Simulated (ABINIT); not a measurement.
The system is CaF2.

```
Ca F
1.0
     3.74957    0.00000    0.00000
     0.00000    3.74957    0.00000
     0.00000    0.00000    3.02289
Ca F
1 2
Direct
  0.00000 0.00000 0.50000
  0.50000 0.00000 0.00000
  0.00000 0.50000 0.00000
```

The cell comes from a database or a generator and needn't be the stable form of this composition.

| Property | Result |
| --- | --- |
| Program | ABINIT 10.8.3 (patched build) |
| Task | single point |
| Functional | PBE |
| Potentials or basis | JTH PAW PBE v2.0 |
| Cutoff | 626 eV |
| k mesh | 7 × 7 × 9 |
| Occupations | fermi-dirac, width 0.05 eV |
| Spin | no spin polarisation |

On this cell: pressure -0.4 GPa; largest force under 0.003 eV/Å; band gap on the k mesh 5.21 eV, indirect (least direct gap 5.75 eV).

The same run follows on a disturbed copy (atoms moved at random, drawn with an rms of 0.05 Å):

```
Ca F
1.0
     3.74957    0.00000    0.00000
     0.00000    3.74957    0.00000
     0.00000    0.00000    3.02289
Ca F
1 2
Direct
  0.99767 0.00677 0.51218
  0.49750 0.98935 0.00991
  0.01195 0.50573 0.00028
```

Task: What does the disturbed cell give?

Result: The energy moves by +4.4 meV/atom; pressure -0.4 GPa; largest force 0.302 eV/Å; band gap on the k mesh 5.21 eV, indirect (least direct gap 5.74 eV).

Forces on the atoms (eV/Å):
```
Ca   0.039 -0.052 -0.058
F    0.173  0.245  0.034
F   -0.212 -0.193  0.025
```

Stress tensor (GPa, compression positive):
```
-0.33  0.12  0.03
 0.12 -0.30  0.03
 0.03  0.03 -0.48
```

Caveats: an odd mesh through Γ misses points on the zone boundary, where band edges often lie.

Cost: of two timed runs behind this (PBE single point; inputs of 3 atoms), the shorter took 40 s of wall time and the longer 2.2 min, on one thread of Intel Xeon Platinum 8488C (Sapphire Rapids). Launch command: `abinit run.abi > log 2>&1`. The hosts were shared, so the times are rough.
